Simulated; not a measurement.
The system is B2W.

```xyz
3
Lattice="3.0200 0.0000 0.0000 -1.5100 2.6154 0.0000 0.0000 0.0000 3.0500" Properties=species:S:1:pos:R:3 pbc="T T T"
W     0.0000    0.0000    0.0000
B     1.5100    0.8718    1.5250
B     0.0000    1.7436    1.5250
```

Base run:

| Property | Result |
| --- | --- |
| Program | unnamed code |
| Functional | PBEsol |
| Potentials or basis | all-electron LAPW, non-relativistic |
| Cutoff | 285 eV |
| Density cutoff | 1140 eV |
| Basis error allowed | 0.002 eV/atom |
| k mesh | 10 × 10 × 9 |
| Occupations | fermi-dirac, width 0.05 eV |
| Spin | no spin polarisation |

Its results: pressure 46.1 GPa.

Q: After a change of settings the same cell gave: pressure 29.6 GPa. Which change was it?
A. functional from PBEsol to LDA; potentials or basis from all-electron LAPW, non-relativistic to all-electron LAPW, scalar-relativistic
B. potentials or basis from all-electron LAPW, non-relativistic to all-electron LAPW, scalar-relativistic
C. functional from PBEsol to r2SCAN; potentials or basis from all-electron LAPW, non-relativistic to all-electron LAPW, scalar-relativistic

A: B.

Caveats: the pressure on the cell as given is tens of GPa; relativity is left out, which matters for the heavier elements (some runs).

Not every run made on this cell is shown here.

Wall times with 3 atoms in the input: PBEsol band structure (4 runs), 8.7 to 13 s each; LDA band structure, 17 s; r2SCAN band structure, 18 s; PBEsol single point, 21 s. They ran on 2 threads of Arm Neoverse V1 or Arm Neoverse V2. This isn't a like-for-like benchmark. The hosts were shared, so the times are rough. The program was a development build.
